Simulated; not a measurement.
**CsSnBr3: the band gap up the ladder of functionals**

One table from this session's results is given with a row withheld; the runs are named, their logs left out.

Program: an electronic-structure code. PAW datasets, plane waves. (Simulation; spin polarisation is off.)

## The system as given

The cell was relaxed beforehand with r2SCAN.

The symmetry is Pnma (No. 62, orthorhombic); a = 8.248 Å, b = 11.663 Å, c = 8.144 Å in the conventional setting, 39.17 Å³ an atom. Near Cs stand 8 Br at 3.74–3.99 Å; near Sn stand 6 Br at 2.94–2.95 Å; near Br stand 2 Sn at 2.95 Å and 2 Cs at 3.75–3.79 Å; near Br stand 2 Sn at 2.94 Å and 3 Cs at 3.74–3.99 Å.

As a file:

Space group Pnma (No. 62). a = 8.248 Å, b = 11.663 Å, c = 8.144 Å, α = 90.00°, β = 90.00°, γ = 90.00°
```tsv
atom	site	symmetry	x	y	z
Cs	4c	.m.	0.4585	0.2500	0.5109
Sn	4b	-1	0.0000	0.5000	0.5000
Br	4c	.m.	0.9966	0.7500	0.5524
Br	8d	1	0.2143	0.0263	0.7865
```

The first run:

input.yaml

```yaml
crystal:
  lattice:
    - [8.2484891067, 0.0, 0.0]
    - [0.0, 11.6632458893, 0.0]
    - [0.0, 0.0, 8.143675686]
  atoms:
    - { symbol: Cs, position: [0.4584869158, 0.25, 0.5109218648] }
    - { symbol: Cs, position: [0.0415130842, 0.75, 0.0109218648] }
    - { symbol: Cs, position: [0.9584869158, 0.25, 0.9890781352] }
    - { symbol: Cs, position: [0.5415130842, 0.75, 0.4890781352] }
    - { symbol: Sn, position: [0.0, 0.5, 0.5] }
    - { symbol: Sn, position: [0.5, 0.0, 0.0] }
    - { symbol: Sn, position: [0.5, 0.5, 0.0] }
    - { symbol: Sn, position: [0.0, 0.0, 0.5] }
    - { symbol: Br, position: [0.9966134016, 0.75, 0.552433621] }
    - { symbol: Br, position: [0.5033865984, 0.25, 0.052433621] }
    - { symbol: Br, position: [0.2142876856, 0.0262709338, 0.7864563894] }
    - { symbol: Br, position: [0.7857123144, 0.9737290662, 0.2135436106] }
    - { symbol: Br, position: [0.2857123144, 0.9737290662, 0.2864563894] }
    - { symbol: Br, position: [0.7142876856, 0.0262709338, 0.7135436106] }
    - { symbol: Br, position: [0.2857123144, 0.5262709338, 0.2864563894] }
    - { symbol: Br, position: [0.7142876856, 0.4737290662, 0.7135436106] }
    - { symbol: Br, position: [0.7857123144, 0.5262709338, 0.2135436106] }
    - { symbol: Br, position: [0.2142876856, 0.4737290662, 0.7864563894] }
    - { symbol: Br, position: [0.4966134016, 0.75, 0.947566379] }
    - { symbol: Br, position: [0.0033865984, 0.25, 0.447566379] }
kpoints:
  mp_grid: { grid: [4, 2, 4] }
  band_path:
    path:
      - [[0.0, 0.0, 0.0], [0.5, 0.0, 0.0], [0.5, 0.5, 0.0], [0.0, 0.5, 0.0], [0.0, 0.0, 0.0], [0.0, 0.0, 0.5], [0.5, 0.0, 0.5], [0.5, 0.5, 0.5], [0.0, 0.5, 0.5], [0.0, 0.0, 0.5]]
      - [[0.5, 0.0, 0.0], [0.5, 0.0, 0.5]]
      - [[0.0, 0.5, 0.0], [0.0, 0.5, 0.5]]
      - [[0.5, 0.5, 0.0], [0.5, 0.5, 0.5]]
    npoints: 10
hamiltonian:
  xc: pbe
scf:
  occupations: { method: fermi_dirac, width: 0.02 }
  n_extra_bands: 9
output:
  forces: true
  stress: true
  eigenvalues: true
  write_density: true
  write_potential: true
  elf: true
  volumetric_format: npy
```

Among the steps run: PBE band path; r2SCAN at the same geometry; HSE06 at the same geometry; PBE+SOC at the same geometry; PBE0.

One of the session's tables, all rows but one given; the rest of the session is left out.

| level | gap (eV) |
| --- | --- |
| PBE | ? |
| r2SCAN | 1.00 |
| HSE06 | 1.29 |
| PBE+SOC | 0.49 |
| PBE0 | 1.90 |

Q: Estimate the row for PBE from the others.

**Answer.** gap (eV): 0.81. In the column «gap (eV)» it lies between PBE+SOC (0.49) and r2SCAN (1.00).

Meshes: PBE 4×2×4, r2SCAN 4×2×4, HSE06 2×2×2, PBE+SOC 4×2×4, PBE0 2×2×2

Against HSE06, PBE is short by 0.48 eV, at 63 % of it, and r2SCAN 78 %. PBE0 lies 0.62 eV above HSE06, which differs from it by screening the long-range exchange.

Caveats from the session: Warnings in the runs' records: stress scf threshold loose, stress exchange threshold loose.

Time and hardware: 5 timed runs behind this (inputs of 20 atoms) needed 6.1 to 95 s of wall time each (median 9.6 s), on one NVIDIA H100 GPU, with 4 threads of AMD EPYC 7R13 (Zen 3). Of these: PBE band structure, 6.1 s; r2SCAN single point, 7.2 s; HSE06 single point, 79 s; PBE0 single point, 95 s. Each time covers all that its run computed. The hosts were shared with other jobs. The program was a development build.
